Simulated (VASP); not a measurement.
# GW0, energies updated in G on LDA, bands on a path: assorted systems

LDA, GW bands on a path, VASP 6.6.1. GW scheme: evGW0; Iterations: 3; Empty bands, in units of the plane waves under the response cutoff: 1; Frequency points: 96. Cutoff, mesh and other numerical settings are chosen for each system.

| System | Space group | k mesh | Response cutoff (eV) | Quasiparticle gap on the path (eV) | Starting gap on the path (eV) | Direct quasiparticle gap on the path (eV) | Direct starting gap on the path (eV) |
|---|---|---|---|---|---|---|---|
| BN | P6_3/mmc | 6 × 6 × 2 | 160 | 6.04 | 4.05 | 6.58 | 4.53 |
| AlN | P6_3mc | 6 × 6 × 4 | 160 | 6.12 | 4.24 | 6.12 | 4.24 |
| AlN | F-43m | 6 × 6 × 6 | 160 | 4.99 | 3.23 | 6.10 | 4.23 |
| GaN | P6_3mc | 6 × 6 × 4 | 160 | 3.42 | 1.99 | 3.42 | 1.99 |
| MgO | Fm-3m | 6 × 6 × 6 | 160 | 7.93 | 4.79 | 7.93 | 4.79 |
| LiBr | Fm-3m | 6 × 6 × 6 | 160 | 7.43 | 4.63 | 7.44 | 4.64 |
| BeTe | F-43m | 6 × 6 × 6 | 160 | 2.78 | 1.75 | 4.75 | 3.56 |
| CuI | F-43m | 4 × 4 × 4 | 130 | 2.42 | 0.96 | 2.42 | 0.96 |

Over these 8 rows, starting gap on the path rises as quasiparticle gap on the path rises (rank correlation 1.00).

Limits: noted for BN, AlN, MgO, LiBr, CuI: the gap still moves in the last iteration; spin-orbit coupling is left out, which matters most with heavy elements; with meshes this small the screening of crystals with small gaps comes out far too strong, so their corrections aren't converged.

## Input for BeTe (F-43m)

INCAR.step1:
```
ALGO = Normal
EDIFF = 1E-8
ENCUT = 300
GGA = CA
ISMEAR = 0
KPAR = 4
LASPH = True
LCHARG = False
LREAL = False
LWAVE = True
NELM = 150
PREC = Accurate
SIGMA = 0.05
```

INCAR.step2, as INCAR.step1 but for:
```
- ALGO = Normal
- NELM = 150
+ ALGO = Exact
+ ISTART = 1
+ LOPTICS = True
+ NBANDS = 196
+ NELM = 1
```

INCAR.step3:
```
ALGO = EVGW0
ENCUT = 300
ENCUTGW = 160
GGA = CA
ISMEAR = 0
ISTART = 1
KPAR = 4
LASPH = True
LCHARG = False
LREAL = False
LWAVE = False
NBANDS = 196
NBANDSGW = 12
NELMGW = 3
NOMEGA = 96
OMEGAMAX = 20
PREC = Accurate
PRECFOCK = Fast
SIGMA = 0.05
```

KPOINTS:
```
k-points
0
Gamma
  6 6 6
```

KPOINTS_OPT:
```
path GXWKGLUWLK,UX
12
line-mode
reciprocal
 0.0000000000  0.0000000000  0.0000000000  G
 0.5000000000  0.0000000000  0.5000000000  X

 0.5000000000  0.0000000000  0.5000000000  X
 0.5000000000  0.2500000000  0.7500000000  W

 0.5000000000  0.2500000000  0.7500000000  W
 0.3750000000  0.3750000000  0.7500000000  K

 0.3750000000  0.3750000000  0.7500000000  K
[... 10 lines left out ...]

 0.5000000000  0.2500000000  0.7500000000  W
 0.5000000000  0.5000000000  0.5000000000  L

 0.5000000000  0.5000000000  0.5000000000  L
 0.3750000000  0.3750000000  0.7500000000  K

 0.6250000000  0.2500000000  0.6250000000  U
 0.5000000000  0.0000000000  0.5000000000  X
```

POSCAR:
```
BeTe
1.0
    0.0000000000      2.7700000000      2.7700000000
    2.7700000000      0.0000000000      2.7700000000
    2.7700000000      2.7700000000      0.0000000000
Te Be
1 1
Direct
    0.7500000000      0.7500000000      0.7500000000
    0.0000000000      0.0000000000      0.0000000000
```

Commands (each step's output is kept before the next begins):
```
cat potpaw_LDA.64/Te_GW/POTCAR potpaw_LDA.64/Be_GW/POTCAR > POTCAR
cp INCAR.step1 INCAR
mpirun -np 4 vasp_std > vasp.out
rm KPOINTS_OPT
cp INCAR.step2 INCAR
mpirun -np 4 vasp_std > vasp.out
cp INCAR.step3 INCAR
mpirun -np 4 vasp_std > vasp.out
```

Run times: 8 timed runs behind this (inputs of 2 to 4 atoms) took 2 to 21 min of wall time each (median 3.3 min), on 4 MPI ranks of various AMD EPYC and Intel Xeon processors. The hosts were shared with other jobs, which can slow a run.
